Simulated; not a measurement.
**Varying the input for ScCu**

The reference input for the program (plane-wave DFT with PAW):

```yaml
crystal:
  lattice:
    - [3.256, 0.0, 0.0]
    - [0.0, 3.256, 0.0]
    - [0.0, 0.0, 3.256]
  atoms:
    - { symbol: Sc, position: [0.5, 0.5, 0.5] }
    - { symbol: Cu, position: [0.0, 0.0, 0.0] }
basis:
  ecutwfc: 420
kpoints:
  mp_grid: { grid: [8, 8, 8] }
hamiltonian:
  xc: pbe
scf:
  occupations: { method: gaussian, width: 0.1 }
output:
  forces: true
  stress: true
  eigenvalues: true
```

Command:

```bash
dft run input.yaml --threads 1 --pin off --max-ram 1331MiB --backend cpu --events-out ev --progress --plain --runs-dir out
```

The run converges in 6 SCF iterations on 35 irreducible k-points: pressure 0.16 GPa, no gap.

The inputs are trials, many of them unsound on purpose. Their numbers show the effect of the settings and aren't properties of the material. Each trial's input is given as a difference from the reference's; energies are extrapolated to zero smearing where there is one, and pressure is positive in compression. Charged cells sit in a uniform background, and their pressures hang on that convention.

Question: Trial 1:

```diff
 crystal:
   lattice:
-    - [3.256, 0.0, 0.0]
-    - [0.0, 3.256, 0.0]
-    - [0.0, 0.0, 3.256]
+    - [3.4696008829, 0.0, 0.0]
+    - [0.0, 3.4696008829, 0.0]
+    - [0.0, 0.0, 3.4696008829]
+total_charge: -1
 basis:
-  ecutwfc: 420
+  ecutwfc: "24 Ry"
 kpoints:
-  mp_grid: { grid: [8, 8, 8] }
+  mp_grid: { grid: [2, 2, 2], shift: [0.5, 0.5, 0] }
 scf:
+  n_extra_bands: 0
+  eigensolver: { mixed_precision: false }
+  max_iter: 30
+  convergence: { dr2_threshold: "1e-4 eV" }
 output:
+  optics: { e_range: [0, 10], sigma: 0.2 }
+  polarization: {}
```

How does this run end?

Answer: The program refuses the input:

```text
  1. output.polarization with scf.occupations: <smearing|tetrahedron|explicit> — the Berry phase is that of a manifold of filled bands, the same in number at every k-point — a smearing, tetrahedron or explicit fill defines no such manifold; use …
  2. output.polarization with total_charge ≠ 0 — the dipole of a cell with a net charge moves with the choice of origin, so its polarisation is not defined as reported here; request it on a neutral cell
```

Next try, with these keys changed back:

```diff
 output:
-  polarization: {}
```

The program refuses the input:

```text
Error: inconsistent input (scf.n_extra_bands, scf.occupations.method): n_bands = 16 leaves no empty band above the 16 bands per channel that the deck's 31 electrons occupy, and the occupations search for the Fermi level (a smearing at a finite width, or tetrahedra): a level found among occupied bands alone can fill a metal as an insulator …
```

Next try, with these keys changed back:

```diff
 scf:
-  n_extra_bands: 0
```

The run converges in 11 SCF iterations on 2 irreducible k-points: pressure -22.70 GPa (with the neutralising background of the charged cell), no gap. It warns that the cutoff lies under the recommended one, 420 eV for these potentials; that the SCF threshold is loose for the forces; that optics were asked on partly filled bands; that the SCF threshold is loose for the stress; that the mesh lowers the symmetry.

Question: Trial 2:

```diff
 basis:
-  ecutwfc: 420
+  ecutwfc: 300
 kpoints:
-  mp_grid: { grid: [8, 8, 8] }
+  mp_grid: { grid: [4, 1, 2], shift: [0.25, 0.25, 0.25] }
 hamiltonian:
-  xc: pbe
+  xc: pw92
+  pseudopotentials: { kind: paw, source: dft }
 scf:
-  occupations: { method: gaussian, width: 0.1 }
+  occupations: { method: tetrahedron }
```

What does the program give?

Answer: The run converges in 17 SCF iterations on 8 irreducible k-points: pressure -0.70 GPa (unreliable at so low a cutoff), no gap. It warns that the printed bands weren't solved further after the SCF; that the cutoff lies under the recommended one, 700 eV for these potentials; that the mesh lowers the symmetry; that forces and stress under tetrahedra may miss the energy's slope.

Question: Trial 3:

```diff
 basis:
-  ecutwfc: 420
+  ecutwfc: 150
```

How does this run end?

Answer: The run converges in 10 SCF iterations on 35 irreducible k-points: energy 51.27 eV per atom above the reference, pressure -1.90 GPa (unreliable at so low a cutoff), no gap. It warns that the cutoff lies under the recommended one, 420 eV for these potentials.